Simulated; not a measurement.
Here is a calculation.

Contents of input.yaml:

```yaml
crystal:
  lattice:
    - [-1.81905672, 1.81905672, 7.71132188]
    - [1.81905672, -1.81905672, 7.71132188]
    - [1.81905672, 1.81905672, -7.71132188]
  atoms:
    - { symbol: Rb, position: [0.0, 0.0, 0.0] }
    - { symbol: As, position: [0.65047479, 0.65047479, 0.0] }
    - { symbol: As, position: [0.34952521, 0.34952521, 0.0] }
    - { symbol: Fe, position: [0.25, 0.75, 0.5], spin: 3.0 }
    - { symbol: Fe, position: [0.75, 0.25, 0.5], spin: 3.0 }
hamiltonian:
  xc: pbesol
  pseudopotentials: { kind: paw }
magnetization:
  spin_polarized: true
kpoints:
  mp_grid: { grid: [10, 10, 10] }
scf:
  occupations: { method: fermi_dirac, width: 0.05 }
output:
  forces: true
  stress: true
  eigenvalues: true
relax:
  f_tol: 0.01
  max_steps: 40
  cell: { stress_tol: 0.05, p_target: 20.0 }
```

Potentials or basis: built-in PAW.

The run is started by

```console
$ dft run input.yaml --threads 2 --pin off --max-ram 5632MiB --backend cpu --events-out ev --progress --plain --runs-dir out
```

(1) Estimate the relaxed cell.

(2) What does it give for the net moment?

Results:

(1) a = 6.894 Å, b = 6.894 Å, c = 6.894 Å, α = 150.54°, β = 150.54°, γ = 42.15°.

(2) 1.48 μB per cell.

The PBEsol cell relaxation behind this (5 atoms in its input) took 4.6 min on 2 threads of Arm Neoverse V2, with a peak memory of 0.9 GiB. The host was shared, and the program was a development build.
